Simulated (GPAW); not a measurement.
Wanted: an ASE script for a GPAW 26.7.0 run.

* Task: band structure
* Functional: PBEsol
* Potentials or basis: PAW data sets generated in the run's folder for this functional
* Cutoff: 600 eV
* Basis: pw
* k mesh: 8 × 8 × 8
* Occupations: fermi-dirac, width 0.05 eV
* Spin: spin-orbit coupling, no magnetisation
* Maxiter: 150
* Band path: GXWKGLUWLK,UX
* Band points: 60
* spin axis theta (degrees): 90
* spin axis phi (degrees): 0
* Soc after scf: second variation

The system is AgI.

```xyz
2
Lattice="0.0000 3.0845 3.0845 3.0845 0.0000 3.0845 3.0845 3.0845 0.0000" Properties=species:S:1:pos:R:3 pbc="T T T"
I     3.0845    3.0845    3.0845
Ag    0.0000    0.0000    0.0000
```


These files were run (other wordings do the same):

run.py

```python
import numpy as np
from ase import Atoms
from ase.dft.bandgap import bandgap
from ase.io import write
from ase.units import GPa
from gpaw import GPAW, PW, setup_paths
from gpaw.spinorbit import soc_eigenstates

setup_paths.insert(0, '.')

atoms = Atoms(['I', 'Ag'],
              cell=[[0.0, 3.0845, 3.0845],
                    [3.0845, 0.0, 3.0845],
                    [3.0845, 3.0845, 0.0]],
              scaled_positions=[[0.5, 0.5, 0.5],
                                [0.0, 0.0, 0.0]],
              pbc=True)

calc = GPAW(mode=PW(600),
            xc='PBEsol',
            kpts={'size': (8, 8, 8), 'gamma': True},
            occupations={'name': 'fermi-dirac', 'width': 0.05},
            nbands=23,
            convergence={'density': 1e-05, 'energy': 1e-05},
            maxiter=150,
            txt='gpaw.txt')
atoms.calc = calc
energy = atoms.get_potential_energy()
forces = atoms.get_forces()
stress = atoms.get_stress()
calc.write('gs.gpw')
write('result.traj', atoms)
print(f'Energy: {energy:.6f} eV')
print('Forces (eV/A):')
print(forces.round(4))
print('Stress (GPa):', (stress / GPa).round(3))
print('Fermi level:', round(calc.get_fermi_level(), 4), 'eV')
print(f'Gap: {bandgap(calc)[0]:.4f} eV, direct: {bandgap(calc, direct=True)[0]:.4f} eV')

path = atoms.cell.bandpath('GXWKGLUWLK,UX', npoints=60, eps=1e-4)
bs_calc = calc.fixed_density(kpts=path, symmetry='off', nbands=36,
                             convergence={'bands': 'CBM+6.0', 'eigenstates': 1e-6}, txt='bands.txt')
bs = bs_calc.band_structure()
bs.write('bs.json')
print(f'Gap on the path: {bandgap(bs_calc)[0]:.4f} eV')

soc = soc_eigenstates(bs_calc, theta=90, phi=0)
np.savetxt('soc_bands.dat', soc.eigenvalues(), fmt='%.4f')
mesh = soc_eigenstates('gs.gpw', theta=90, phi=0)
np.savetxt('soc_mesh.dat', mesh.eigenvalues(), fmt='%.4f')
print('Fermi level with spin-orbit coupling:', round(mesh.fermi_level, 4), 'eV')
```

Potentials or basis: PAW data sets generated in the run's folder for this functional, pw.

Command:

```sh
$ gpaw-setup -f PBEsol Ag I
$ OMP_NUM_THREADS=1 python run.py
```

It gave:

```json
{"Pressure": "-3.1 GPa", "Band gap on the k mesh": "0.33 eV, indirect (least direct gap 1.73 eV)", "Band gap along the path": "0.33 eV, indirect (least direct gap 1.73 eV)"}
```

Caveat: spin-orbit coupling was added after a scalar SCF, so levels and gaps hold it while energy, forces, pressure and moments don't; this program's spin-orbit splittings come out too wide for heavy elements.

Run time: 54 s on 1 thread of Intel(R) Xeon(R) Platinum 8375C CPU @ 2.90GHz (Ice Lake), with other jobs on the host, peak memory 0.35 GiB.
